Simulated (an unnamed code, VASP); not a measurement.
# SiO2 in VASP and in the unnamed code

```
CELL_PARAMETERS angstrom
-2.38858 2.41461 3.76976
2.37049 -2.34789 3.71597
2.42111 2.38041 -3.72745
ATOMIC_POSITIONS crystal
Si 0.96925 0.99777 0.99925
Si 0.72661 0.28977 0.53905
O 0.95001 0.63833 0.84845
O 0.36643 0.23309 0.36250
O 0.73752 0.12181 0.13937
O 0.88227 0.01968 0.64493
```

Change from the starting cell: kmesh displaced: [2, 2, 4] Gamma-centred.

Alike in both runs: task single point; functional LDA; k mesh 2 × 2 × 4; occupations gaussian, width 0.02 eV; no spin polarisation.

```csv
,VASP,unnamed code
version,VASP 6.6.1,unnamed code
potentials or method,"VASP PAW LDA potentials, release 64 (Si, O)","scalar-relativistic, plane waves, PAW"
plane-wave cutoff (eV),520,420
valence electrons in the cell,32,32
```

|  | VASP | unnamed code | unnamed code less VASP |
| --- | --- | --- | --- |
| gap on the k mesh at the Fermi level (eV) | 5.42 | 5.42 | -0.001 |
| least direct gap on the mesh (eV) | 5.42 | 5.42 | -0.001 |
| pressure (GPa) | 5.6 | 5.1 | -0.48 |
| largest component of the traceless stress (GPa) | 12.34 | 12.36 | +0.016 |
| rms of the force components (eV/Å) | 2.839 | 2.824 | -0.0147 |

Atom by atom the forces differ by 0.037 eV/Å (rms over components).

Caveats: the k mesh is coarse (spacing up to 0.78 Å⁻¹), so the values aren't converged; forces of over 1 eV/Å show positions far from the minimum, so gaps and moduli don't describe the material at rest.

Time and hardware:

- unnamed code: 2.2 s of wall time on 1 thread of a virtual AMD Turin (Zen 5), started by `dft run input.yaml --threads 1 --pin off --max-ram 2560MiB --backend cpu --events-out ev --progress --plain --runs-dir out`.

Each run was timed once on a host shared with other jobs, which can slow it. A time includes anything else that the run computed. The unnamed code was a development build. These times show the scale of the cost.
